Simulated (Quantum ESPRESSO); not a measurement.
**HgS under changes of volume**

One of the cells (23.549 Å³/atom); the others are scaled copies at fixed shape and fractional positions:

```
Hg S
1.0
     4.14500    0.00000    0.00000
    -2.07250    3.58968    0.00000
     0.00000    0.00000    9.49600
Hg S
3 3
Direct
  0.28020 0.28020 0.00000
  0.00000 0.71980 0.33333
  0.71980 0.00000 0.66667
  0.51110 0.51110 0.50000
  0.00000 0.48890 0.83333
  0.48890 0.00000 0.16667
```

Measurements of this composition are mostly on another form, of space group No. 152.

| Property | Result |
| --- | --- |
| Program | Quantum ESPRESSO 7.5 |
| Functional | PBE |
| Potentials or basis | SSSP 1.3 efficiency PBE |
| Cutoff | 816 eV |
| Density cutoff | 5987 eV |
| k mesh | 8 × 8 × 3 |
| Occupations | fermi-dirac, width 0.05 eV |
| Spin | no spin polarisation |

```tsv
volume (Å³/atom)	energy over the lowest point (meV/atom)	pressure (GPa)	gap on the mesh (eV)
22.136	?	?	?
22.607	50.98	7.3	1.53
23.078	31.98	5.5	1.47
23.549	17.88	4.0	1.41
24.020	8.15	2.6	1.36
24.491	2.33	1.3	1.30
24.962	0.00	0.2	1.25
```

Problem. What does the run at 22.136 Å³/atom give?

Solution. Energy over the lowest point 75.46 meV/atom; pressure 9.3 GPa; gap on the mesh 1.60 eV.

Worked out: A Birch-Murnaghan fit of order 3 (a polynomial in V^(-2/3)) to the other rows has its minimum at 25.07 Å³/atom, just outside them, with B0 = V·E''(V) = 55 GPa and B' = 5.0 at fixed shape and positions, which overstates the stiffness. It gives 75.47 meV/atom at 22.136 Å³/atom, against the run's 75.46, and -dE/dV = 9.3 GPa, against 9.3. A straight line through the other rows of the gap, of slope -2.83 eV per unit of ln V, extrapolates to 1.59 eV, against the run's 1.60.

Energies are extrapolated to zero smearing.

Caveats: spin-orbit coupling is left out, which moves the levels of the heavy elements; an odd mesh through Γ misses points on the zone boundary, where band edges often lie.

Timing: 7 timed runs behind this (PBE single point; inputs of 6 atoms) took 84 s to 2 min of wall time each (median 87 s), on 2 MPI ranks of Intel Xeon 6975P-C (Granite Rapids). Launch command: `OMP_NUM_THREADS=1 mpirun -n 2 pw.x -nk 2 -in pw.in > pw.out`. The hosts were shared, so the times are rough.
